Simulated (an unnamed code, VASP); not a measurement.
TiSi: VASP beside the unnamed code

Contents of POSCAR:

```
TiSi
1.0
    3.7989490000      0.0000000000      0.0000000000
    0.0000000000      1.8066970000      2.1394810000
    0.0000000000     -1.8066970000      2.1394810000
Ti Si
1 1
Direct
    0.0000000000      0.0448360000      0.0448360000
    0.5000000000      0.5566640000      0.5566640000
```

File INCAR.step1:

```
PREC = Accurate ; ENCUT = 520
EDIFF = 1E-5 ; ISMEAR = -1
SIGMA = 0.05 ; LREAL = F
LASPH = T ; NELM = 100
ALGO = Normal ; ISIF = 2
LWAVE = T ; GGA = PE
```

INCAR.step2

```
PREC = Accurate ; ENCUT = 520
EDIFF = 1E-6 ; ISMEAR = -1
SIGMA = 0.05 ; LREAL = F
LASPH = T ; NELM = 100
ALGO = Normal ; ISIF = 2
LWAVE = F ; LCHARG = F
GGA = PE ; LHFCALC = T
HFSCREEN = 0.1 ; AEXX = 0.25
PRECFOCK = Fast ; ISTART = 1
```

The input KPOINTS:

```
regular mesh
0
Gamma
  4 5 5
```

File input.yaml:

```yaml
crystal:
  lattice:
    - [3.798949, 0.0, 0.0]
    - [0.0, 1.806697, 2.139481]
    - [0.0, -1.806697, 2.139481]
  atoms:
    - { symbol: Ti, position: [0.0, 0.044836, 0.044836] }
    - { symbol: Si, position: [0.5, 0.556664, 0.556664] }
hamiltonian:
  xc: { exchange: pbe, correlation: pbe, exx: { coeff: 0.25, omega: 0.1 } }
  pseudopotentials: { kind: paw }
kpoints:
  mp_grid: { grid: [4, 5, 5] }
scf:
  occupations: { method: fermi_dirac, width: 0.05 }
output:
  forces: true
  stress: true
  eigenvalues: true
```

The cell comes from a database or a generator and needn't be the stable form of this composition.

Alike in both runs: task single point; functional HSE(alpha, omega); k mesh 4 × 5 × 5; occupations fermi-dirac, width 0.05 eV; no spin polarisation.

```csv
,VASP,unnamed code
version,VASP 6.6.1,unnamed code
potentials or method,"VASP PAW PBE potentials, release 64 (Ti_sv, Si)",unnamed-code PAW
plane-wave cutoff (eV),520,420
valence electrons in the cell,16,16
```

VASP gave:

| Property | Result |
| --- | --- |
| gap on the k mesh at the Fermi level (eV) | none |
| pressure (GPa) | -2.4 |
| largest component of the traceless stress (GPa) | 6.35 |
| rms of the force components (eV/Å) | 0.025 |

Problem. Estimate the unnamed code's values.

Solution. gap on the k mesh at the Fermi level (eV): none; pressure (GPa): -1.9; largest component of the traceless stress (GPa): 6.37; rms of the force components (eV/Å): 0.024.

Atom by atom the forces differ by 0.001 eV/Å (rms over components). A gap of «none» marks a metal or a gap that the smearing closes. The functional is the same, so the differences come from potentials, cutoffs and numerics.

Caveats: the k mesh is coarse (spacing up to 0.46 Å⁻¹), so the values aren't converged, least of all with exact exchange; the PAW data sets were made with another functional, which shifts forces and pressure a little (VASP); the PAW data sets come from PBE, with cores solved anew for the run's functional, which leaves a small shift of forces and pressure (unnamed code); the thresholds are loose for stress (unnamed code).

Time and hardware:

- unnamed code: 13 s of wall time on 1 NVIDIA H100 GPU, with 2 threads of an AMD EPYC 7R13 (Zen 3).

Each run was timed once on a shared host, so it is rough. A run may also have computed things that aren't shown. The unnamed code was a development build. These times show the scale of the cost.
